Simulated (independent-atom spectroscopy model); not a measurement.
Electron backscattering and penetration of SrGa₂

Material: SrGa₂, density 4.887 g/cm³ (from a DFT-relaxed cell). Monte Carlo simulation with 6000 electron tracks, free-atom Dirac elastic cross sections and the Joy-Luo stopping power; no straggling, secondaries or channelling.

Beam tilt 70° from the normal.

| beam (keV) | backscatter coefficient | mean exit energy / beam energy | depth holding 99 % of tracks (nm) | median deposition depth (nm) | radius holding 90 % of exits (nm) |
| --- | --- | --- | --- | --- | --- |
| 3 | 0.58 | 0.77 | 83 | 18 | 52 |
| 7 | 0.59 | 0.81 | 300 | 74 | 180 |
| 30 | 0.61 | 0.83 | 3400 | 860 | 1900 |

Run: 0.60 s of CPU time on 1 thread of Intel(R) Xeon(R) Processor @ 2.60GHz (shared host), peak memory 0.87 GiB.
